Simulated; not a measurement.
Input and command of a calculation (plane waves; scalar-relativistic PAW potentials unless the input names others):

```yaml
crystal:
  lattice:
    - [3.1219526275, 0.0, 0.0]
    - [0.0, 3.1219526275, 0.0]
    - [0.0, 0.0, 3.1219526275]
  atoms:
    - { symbol: Mn, position: [0.0, 0.0, 0.0], spin: 4.33 }
    - { symbol: Pd, position: [0.5, 0.5, 0.5], spin: 0.37 }
basis:
  ecutwfc: 420
kpoints:
  mp_grid: { grid: [1, 1, 1] }
hamiltonian:
  xc: pbe
scf:
  occupations: { method: gaussian, width: 0.1 }
  max_iter: 75
output:
  forces: true
  eigenvalues: true
  stress: true
magnetization:
  spin_polarized: true
```

```bash
dft run input.yaml --threads 1 --pin off --max-ram 2560MiB --backend cpu --events-out ev --progress --plain --runs-dir out
```

Abridged log:
```
Basis set: ecut = 420 eV, 619 PW (Γ), exchange–correlation on 48×48×48 points (8 copies of the dense FFT grid, shifted against one another)
Bands: 23, of which v1, the nominal top of the filled ones, is band 17 counted from 1 (16 counted from 0)
Symmetry: 48 space group operations
k-points: 1
SCF iter   1: F=—  HF=-10876.803783 eV  |F-HF|=—  |Δ(HF+E_count)|=         —  Δρ=7.75e-2 (↑6.77e-2 ↓7.75e-2) dr2=5.46e0  dr2_m=2.97e-1  M=5.000 μB ∫|m|=5.009 μB  β_m=0.30  ethr=3.10e-3  ⟨swp⟩=5.0  Hψ=180  notcnv=0
Mixer restart at iter 1: flushing history
SCF iter   2: F=—  HF=-10877.752009 eV  |F-HF|=—  |Δ(HF+E_count)|=   9.48e-1  Δρ=3.90e-2 (↑2.52e-2 ↓3.90e-2) dr2=4.34e-1  dr2_m=1.15e-1  M=5.000 μB ∫|m|=5.028 μB  β_m=0.28  ethr=3.10e-3  ⟨swp⟩=3.0  Hψ=111  notcnv=0  defer=1
SCF iter   3: F=—  HF=-10877.621451 eV  |F-HF|=—  |Δ(HF+E_count)|=   1.31e-1  Δρ=2.29e-2 (↑2.21e-2 ↓2.29e-2) dr2=6.92e-2  dr2_m=7.64e-2  M=5.000 μB ∫|m|=5.032 μB  β_m=0.57  ethr=1.31e-3  ⟨swp⟩=2.0  Hψ=77  notcnv=0  defer=1
SCF iter   4: F=—  HF=-10877.917068 eV  |F-HF|=—  |Δ(HF+E_count)|=         —  Δρ=6.71e-3 (↑2.45e-3 ↓6.71e-3) dr2=1.63e-2  dr2_m=4.18e-3  M=5.000 μB ∫|m|=5.058 μB  β_m=0.57  ethr=2.10e-4  ⟨swp⟩=2.0  Hψ=75  notcnv=0  defer=1
Mixer restart at iter 4: flushing history
SCF iter   5: F=—  HF=-10877.931842 eV  |F-HF|=—  |Δ(HF+E_count)|=   1.48e-2  Δρ=3.96e-3 (↑3.96e-3 ↓1.46e-3) dr2=5.97e-3  dr2_m=6.96e-4  M=5.000 μB ∫|m|=5.062 μB  β_m=0.51  ethr=4.94e-5  ⟨swp⟩=2.0  Hψ=87  notcnv=0  defer=1
SCF iter   6: F=—  HF=-10877.929105 eV  |F-HF|=—  |Δ(HF+E_count)|=   2.74e-3  Δρ=2.56e-3 (↑9.08e-4 ↓2.56e-3) dr2=1.95e-3  dr2_m=6.98e-4  M=5.000 μB ∫|m|=5.062 μB  β_m=0.56  ethr=1.81e-5  ⟨swp⟩=2.5  Hψ=88  notcnv=0  defer=1
SCF iter   7: F=—  HF=-10877.930734 eV  |F-HF|=—  |Δ(HF+E_count)|=   1.63e-3  Δρ=1.43e-3 (↑1.43e-3 ↓1.27e-3) dr2=7.22e-4  dr2_m=2.82e-4  M=5.000 μB ∫|m|=5.063 μB  β_m=0.47  ethr=5.90e-6  ⟨swp⟩=2.0  Hψ=78  notcnv=0  defer=1
SCF iter   8: F=—  HF=-10877.930703 eV  |F-HF|=—  |Δ(HF+E_count)|=   3.04e-5  Δρ=4.91e-4 (↑4.91e-4 ↓2.44e-4) dr2=4.97e-5  dr2_m=2.36e-5  M=5.000 μB ∫|m|=5.065 μB  β_m=0.70  ethr=2.19e-6  ⟨swp⟩=2.0  Hψ=68  notcnv=0  defer=1
   ...
SCF iter  15: F=—  HF=-10877.930607 eV  |F-HF|=—  |Δ(HF+E_count)|=   1.95e-3  Δρ=7.10e-4 (↑4.96e-4 ↓7.10e-4) dr2=7.97e-5  dr2_m=7.51e-5  M=5.000 μB ∫|m|=5.063 μB  β_m=0.75  ethr=1.12e-5  ⟨swp⟩=3.0  Hψ=86  notcnv=0  defer=1
SCF iter  16: F=—  HF=-10877.930675 eV  |F-HF|=—  |Δ(HF+E_count)|=   6.86e-5  Δρ=1.84e-4 (↑1.84e-4 ↓1.40e-4) dr2=2.15e-5  dr2_m=1.23e-6  M=5.000 μB ∫|m|=5.065 μB  β_m=0.75  ethr=2.42e-7  ⟨swp⟩=2.0  Hψ=73  notcnv=0  defer=1
SCF iter  17: F=—  HF=-10877.930671 eV  |F-HF|=—  |Δ(HF+E_count)|=   3.81e-6  Δρ=7.41e-5 (↑2.30e-5 ↓7.41e-5) dr2=2.61e-6  dr2_m=2.83e-7  M=5.000 μB ∫|m|=5.065 μB  β_m=0.88  ethr=6.51e-8  ⟨swp⟩=2.5  Hψ=64  notcnv=0  defer=1
SCF iter  18: F=—  HF=-10877.930671 eV  |F-HF|=—  |Δ(HF+E_count)|=         —  Δρ=1.32e-5 (↑5.66e-6 ↓1.32e-5) dr2=3.70e-8  dr2_m=2.14e-8  M=5.000 μB ∫|m|=5.065 μB  ethr=7.92e-9  ⟨swp⟩=2.0  Hψ=56  notcnv=0  defer=1
Mixer restart at iter 18: flushing history
SCF iter  19: F=—  HF=-10877.930671 eV  |F-HF|=—  |Δ(HF+E_count)|=         —  Δρ=5.62e-6 (↑5.62e-6 ↓4.01e-6) dr2=2.56e-8  dr2_m=8.70e-10  M=5.000 μB ∫|m|=5.065 μB  β_m=0.88  ethr=2.78e-9  ⟨swp⟩=4.0  Hψ=119  notcnv=0  defer=1
SCF iter  20: F=—  HF=-10877.930671 eV  |F-HF|=—  |Δ(HF+E_count)|=   2.24e-8  Δρ=1.02e-5 (↑1.02e-5 ↓9.53e-6) dr2=1.04e-7  dr2_m=2.16e-9  M=5.000 μB ∫|m|=5.065 μB  β_m=0.88  ethr=7.75e-11  ⟨swp⟩=2.0  Hψ=93  notcnv=0  defer=1
SCF iter  21: F=—  HF=-10877.930671 eV  |F-HF|=—  |Δ(HF+E_count)|=   2.34e-8  Δρ=9.94e-7 (↑9.94e-7 ↓8.91e-7) dr2=8.89e-10  dr2_m=4.00e-11  M=5.000 μB ∫|m|=5.065 μB  β_m=0.79  ethr=7.75e-11  ⟨swp⟩=2.0  Hψ=77  notcnv=0  defer=1
SCF iter  22: F=-10877.930671 eV  HF=-10877.930671 eV  |F-HF|=1.87e-10  |Δ(HF+E_count)|=  1.51e-10  Δρ=5.66e-7 (↑5.66e-7 ↓5.30e-7) dr2=2.07e-10  dr2_m=1.73e-11  M=5.000 μB ∫|m|=5.065 μB  ethr=2.69e-12  ⟨swp⟩=3.0  Hψ=162  notcnv=0
SCF 1 converged in 22 iterations: F = -10877.930671 eV  dr2 = 2.07e-10
SCF converged after 22 iterations
Magnetization: 5.0000 μB (19.0000 up, 14.0000 down)
Absolute magnetization: 5.0650 μB (∫|ρ↑−ρ↓|, with the PAW one-centre terms)
Spin contamination: 0.0053 ħ² per cell (⟨S²⟩ above its minimum at these occupations)
Per-site moments (μB) at R_I (Å): [(4.19202185, 1.11527224), (0.68686354, 1.11527224)]
Free energy (F): -10877.930671 eV
Harris-Foulkes:  -10877.930671 eV  (|F-HF|=1.87e-10)
Internal energy: -10877.930671 eV  (E = F + TS)
E sigma→0 (E₀):  -10877.930671 eV
Fermi energy:    17.895550 eV
--- Forces (eV/Å), atoms counted from 1 ---
  atom   1  Mn     0.00000000     0.00000000     0.00000000
  atom   2  Pd     0.00000000     0.00000000     0.00000000
--- Stress (GPa, compression-positive) ---
      -10.495168       0.000000       0.000000
        0.000000     -10.495168       0.000000
        0.000000       0.000000     -10.495168
  P = ⅓ Tr σ = -10.4952 GPa (-104.952 kbar)
```

Task: Find the fault.

Result: The fault is one k-point for a small cell (kpoints.mp_grid.grid: [18, 18, 18] → [1, 1, 1], the first being the value of the sound run). Setting it back cures it. The run converged all the same, with an energy at zero smearing 3.0 eV/atom below the reference's, pressure -10.50 GPa, largest force 0.000 eV/Å, gap on the mesh 1.99 eV, so convergence alone doesn't show that an input is right. A reference run on usual settings, whose relaxation ended at this geometry, converged, and the end of its own relaxation has pressure -0.02 GPa, largest force 0.000 eV/Å, no gap on the mesh.

The run took 0.51 s on 1 thread of AMD EPYC 9B45 (Zen 5), on a shared host, peak memory 0.34 GiB.